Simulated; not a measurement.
RuP2 (Pnnm) from a database of computed structures at its r2SCAN geometry, run at 4 levels of theory. Non-magnetic throughout; all numbers are computed.

The PBE+SOC input:
```yaml
crystal:
  lattice:
    - [5.1167468788, 0.0, 0.0]
    - [0.0, 5.902341248, 0.0]
    - [0.0, 0.0, 2.8960807322]
  atoms:
    - { symbol: P, position: [0.3371596688, 0.8735372602, 0.5] }
    - { symbol: P, position: [0.6628403312, 0.1264627398, 0.5] }
    - { symbol: P, position: [0.1628403312, 0.3735372602, 0.0] }
    - { symbol: P, position: [0.8371596688, 0.6264627398, 0.0] }
    - { symbol: Ru, position: [0.5, 0.5, 0.5] }
    - { symbol: Ru, position: [0.0, 0.0, 0.0] }
kpoints:
  mp_grid: { grid: [6, 4, 8] }
  band_path:
    path:
      - [0.0, 0.0, 0.0]
      - [0.5, 0.0, 0.0]
      - [0.5, 0.5, 0.0]
      - [0.0, 0.5, 0.0]
      - [0.0, 0.0, 0.5]
      - [0.5, 0.0, 0.5]
      - [0.5, 0.5, 0.5]
      - [0.0, 0.5, 0.5]
      - [-0.5, -0.5, 0.140625]
      - [0.0, 0.0, 0.221354]
      - [0.0, 0.25, 0.25]
    npoints: 1
hamiltonian:
  xc: pbe
scf:
  occupations: { method: fermi_dirac, width: 0.02 }
  n_extra_bands: 10
magnetization:
  noncollinear: true
  spin_orbit: true
output:
  forces: true
  stress: true
  eigenvalues: true
```

Main results, then, where recorded, the levels near the gap in eV from the Fermi energy (columns number the bands from 0), one row a point of the path (Γ, X, S, Y, Z, U, R, T, S–R (0.28), Γ–Z (0.44), (0, 1/4, 1/4)):
```
Crystal: 6 atoms, lattice volume = 87.464 Å³
Symmetry: 8 space group operations + 8 with time reversal
Magnetic group: BNS 58.394 (UNI 492)
```
```
Basis set: ecut = 420 eV, 1699 PW (Γ)
k-points: 60 of 192
SCF converged after 8 iterations
Free energy (F): -14787.029149 eV
Fermi energy:    13.945813 eV
--- Forces (eV/Å), atoms counted from 1 ---
  atom   1  P       0.07074    -0.12605      0.00000
  atom   2  P     -0.07074      0.12605      0.00000
  atom   3  P     -0.07074    -0.12605      0.00000
  atom   4  P       0.07074      0.12605      0.00000
  atom   5  Ru      0.00000      0.00000      0.00000
  atom   6  Ru      0.00000      0.00000      0.00000
--- Stress (GPa, compression-positive) ---
        2.800013       0.000000       0.000000
        0.000000       1.892102       0.000000
        0.000000       0.000000       1.439492
  P = ⅓ Tr σ = 2.0439 GPa (20.439 kbar)
```
```tsv
band_46	band_47	band_48	band_49	band_50	band_51	band_52	band_53	band_54	band_55	band_56	band_57
-1.027	-1.027	-0.816	-0.816	-0.541	-0.541	1.191	1.191	2.709	2.709	3.208	3.208
-1.272	-1.272	-0.802	-0.802	-0.802	-0.802	3.520	3.520	3.520	3.520	3.639	3.639
-0.702	-0.702	-0.683	-0.683	-0.683	-0.683	2.430	2.430	2.430	2.430	3.738	3.738
-0.930	-0.930	-0.800	-0.800	-0.800	-0.800	2.394	2.394	2.394	2.394	2.849	2.849
-1.299	-1.299	-1.151	-1.151	-1.151	-1.151	0.931	0.931	0.931	0.931	2.753	2.753
-2.203	-2.203	-1.493	-1.493	-1.411	-1.411	1.718	1.718	1.728	1.728	3.071	3.071
-1.751	-1.751	-0.526	-0.526	-0.526	-0.526	1.274	1.274	1.274	1.274	2.501	2.501
-2.146	-2.146	-0.289	-0.289	-0.256	-0.256	1.081	1.081	1.083	1.083	1.686	1.686
-0.961	-0.961	-0.257	-0.257	-0.257	-0.257	1.906	1.906	1.906	1.906	2.935	2.935
-1.469	-1.469	-1.353	-1.353	-1.076	-1.076	0.231	0.231	0.725	0.725	2.950	2.950
-1.469	-1.469	-0.887	-0.887	-0.557	-0.557	0.396	0.396	0.743	0.743	2.834	2.834
```

The PBE+SOC gap is indirect, 0.49 eV (T to Γ–Z (0.44 of the way from Γ)), below the direct gap of 0.95 eV at k = (0, 1/4, 1/4).

r2SCAN. Against the first input these blocks differ (the band path and keys that only write files left aside):
```yaml
hamiltonian:
  xc: r2scan
scf:
  occupations: { method: fixed }
  n_extra_bands: 5
```
(magnetization left out)

```
Basis set: ecut = 500 eV, 2213 PW (Γ)
k-points: 60 of 192
SCF converged after 7 iterations
Free energy (F): -14822.211316 eV
Fermi energy:    13.539333 eV
--- Forces (eV/Å), atoms counted from 1 ---
  atom   1  P       0.00336      0.00385      0.00000
  atom   2  P     -0.00336    -0.00385      0.00000
  atom   3  P     -0.00336      0.00385      0.00000
  atom   4  P       0.00336    -0.00385      0.00000
  atom   5  Ru      0.00000      0.00000      0.00000
  atom   6  Ru      0.00000      0.00000      0.00000
--- Stress (GPa, compression-positive) ---
       -0.013080       0.000000       0.000000
        0.000000      -0.013003       0.000000
        0.000000       0.000000       0.001730
  P = ⅓ Tr σ = -0.0081 GPa (-0.081 kbar)
```
```tsv
band_23	band_24	band_25	band_26	band_27	band_28
-0.756	-0.619	-0.347	1.598	3.204	3.772
-1.058	-0.608	-0.608	4.060	4.060	4.248
-0.476	-0.446	-0.446	3.008	3.008	4.306
-0.713	-0.564	-0.564	2.858	2.858	3.417
-1.079	-0.921	-0.921	1.394	1.394	3.340
-2.039	-1.241	-1.241	2.225	2.225	3.635
-1.542	-0.272	-0.272	1.771	1.771	3.078
-1.944	-0.016	-0.016	1.554	1.554	2.256
-0.751	0.011	0.011	2.443	2.443	3.497
-1.248	-1.075	-0.885	0.629	1.176	3.512
-1.263	-0.625	-0.320	0.809	1.183	3.409
```

With r2SCAN the valence top lies at S–R (0.28 of the way from S) and the conduction bottom at Γ–Z (0.44 of the way from Γ), 0.62 eV higher; the smallest vertical gap, at k = (0, 1/4, 1/4), is 1.13 eV. The mean stress is close to zero (-0.01 GPa).

Question: Another run on the same cell gave
```
Basis set: ecut = 420 eV, 1699 PW (Γ)
k-points: 36 of 96
hybrid outer 1: dexx = +4.806e-2 eV, tail = 1.07e-4 eV
hybrid outer 2: dexx = +4.590e-6 eV, tail = 6.46e-8 eV, Δε = 2.15e-3 eV, ΔF = 1.32e-3 eV/Å
hybrid SCF converged: 2 outer / 14 inner (+5 warm-up)
Free energy (F): -14790.035861 eV
Fermi energy:    13.204194 eV
--- Forces (eV/Å), atoms counted from 1 ---
  atom   1  P     -0.06291      0.03872      0.00000
  atom   2  P       0.06291    -0.03872      0.00000
  atom   3  P       0.06291      0.03872      0.00000
  atom   4  P     -0.06291    -0.03872      0.00000
  atom   5  Ru      0.00000      0.00000      0.00000
  atom   6  Ru      0.00000      0.00000      0.00000
--- Stress (GPa, compression-positive) ---
       -4.481087       0.000000       0.000000
        0.000000      -3.152990       0.000000
        0.000000       0.000000      -5.063482
  P = ⅓ Tr σ = -4.2325 GPa (-42.325 kbar)
```
```tsv
band_23	band_24	band_25	band_26	band_27	band_28
-0.974	-0.887	-0.719	2.124	3.848	4.346
-1.126	-0.995	-0.995	4.751	4.751	4.815
-0.828	-0.458	-0.458	3.575	3.575	4.972
-1.077	-0.733	-0.733	3.424	3.424	4.043
-1.167	-1.150	-1.150	2.015	2.015	4.029
-2.331	-1.579	-1.579	3.030	3.030	4.188
-1.890	-0.323	-0.323	2.456	2.456	3.667
-2.338	0.000	0.000	2.189	2.189	2.871
-1.032	0.005	0.005	2.998	2.998	4.065
-1.363	-1.161	-1.021	1.062	1.677	4.093
-1.484	-0.625	-0.508	1.280	1.652	3.996
```
Which level of theory and mesh gave it?

Answer: It is HSE06, judged by the exchange loop and the size of the gap (a near hybrid could fit too), on 4×4×6; the blocks that differ from the first input, but for the band path:
```yaml
kpoints:
  mp_grid: { grid: [4, 4, 6] }
hamiltonian:
  xc: hse06
scf:
  occupations: { method: fixed }
  n_extra_bands: 5
```
(magnetization left out)
The HSE06 gap is indirect, 1.06 eV (S–R (0.28 of the way from S) to Γ–Z (0.44 of the way from Γ)), below the direct gap of 1.79 eV at k = (0, 1/4, 1/4). With the atoms held, the mean pressure is -4.2 GPa (compression positive). The stress of a hybrid is loosely converged here.

Question: In the first input these blocks are replaced (the band path and keys that only write files left aside):
```yaml
kpoints:
  mp_grid: { grid: [4, 4, 6] }
hamiltonian:
  xc: pbe0
scf:
  occupations: { method: fixed }
  n_extra_bands: 5
```
(magnetization left out)
What comes out?

Answer:
```
Basis set: ecut = 420 eV, 1699 PW (Γ)
k-points: 36 of 96
Exchange kernel: α = 0.2500, full range, Wigner–Seitz truncation, v(0) = 14050.5037 eV·Å³, q-mesh 4×4×6
hybrid outer 1: dexx = +7.947e-2 eV, tail = 1.08e-4 eV
hybrid outer 2: dexx = +4.318e-6 eV, tail = 9.62e-8 eV, Δε = 1.59e-3 eV, ΔF = 1.01e-3 eV/Å
hybrid outer 3: dexx = +1.370e-8 eV, tail = 2.74e-9 eV, Δε = 1.59e-4 eV, ΔF = 5.54e-5 eV/Å
hybrid SCF converged: 3 outer / 17 inner (+5 warm-up)
Free energy (F): -14789.758919 eV
Fermi energy:    12.871926 eV
--- Forces (eV/Å), atoms counted from 1 ---
  atom   1  P     -0.06363      0.05157      0.00000
  atom   2  P       0.06363    -0.05157      0.00000
  atom   3  P       0.06363      0.05157      0.00000
  atom   4  P     -0.06363    -0.05157      0.00000
  atom   5  Ru      0.00000      0.00000      0.00000
  atom   6  Ru      0.00000      0.00000      0.00000
--- Stress (GPa, compression-positive) ---
       -4.546638       0.000000       0.000000
        0.000000      -3.077265       0.000000
        0.000000       0.000000      -5.244339
  P = ⅓ Tr σ = -4.2894 GPa (-42.894 kbar)
```
```tsv
band_23	band_24	band_25	band_26	band_27	band_28
-1.026	-0.912	-0.773	2.782	4.543	5.052
-1.150	-1.059	-1.059	5.460	5.460	5.507
-0.887	-0.468	-0.468	4.261	4.261	5.683
-1.139	-0.762	-0.762	4.116	4.116	4.730
-1.184	-1.184	-1.184	2.710	2.710	4.734
-2.376	-1.634	-1.634	3.761	3.761	4.890
-1.948	-0.338	-0.338	3.166	3.166	4.353
-2.406	0.000	0.000	2.894	2.894	3.546
-1.080	-0.001	-0.001	3.684	3.684	4.753
-1.404	-1.177	-1.042	1.727	2.331	4.790
-1.502	-0.629	-0.535	1.953	2.310	4.684
```
PBE0 gives an indirect gap of 1.73 eV, from T to Γ–Z (0.44 of the way from Γ); the least direct gap is 2.49 eV at k = (0, 1/4, 1/4). The mean pressure at these positions is -4.3 GPa, compression counted positive. (The program warns that its thresholds are loose for a hybrid's stress.)

Small level splittings and stresses of the hybrids carry the error of their coarser meshes.

Totals of different functionals, or with and without spin-orbit coupling, can't be compared.

Only the levels marked +SOC include spin-orbit coupling.

The meshes of the hybrids are coarse, so their gaps aren't converged to the digits shown.

Cost: 7 timed runs behind this (inputs of 6 atoms) took 6.3 to 73 s of wall time each (median 22 s), on 2 threads of AMD EPYC 7R13 (Zen 3), plus one NVIDIA H100 GPU for 3 of the runs. For example: PBE band structure, 6.3 s on 2 threads; r2SCAN single point, 10 s on 2 threads; PBE relaxation, 11 s on 2 threads; r2SCAN relaxation, 28 s on 2 threads; PBE0 single point, 50 s on one NVIDIA H100 GPU, with 2 threads; HSE06 single point, 73 s on one NVIDIA H100 GPU, with 2 threads. This isn't a like-for-like benchmark. The hosts were shared, and the program was a development build.
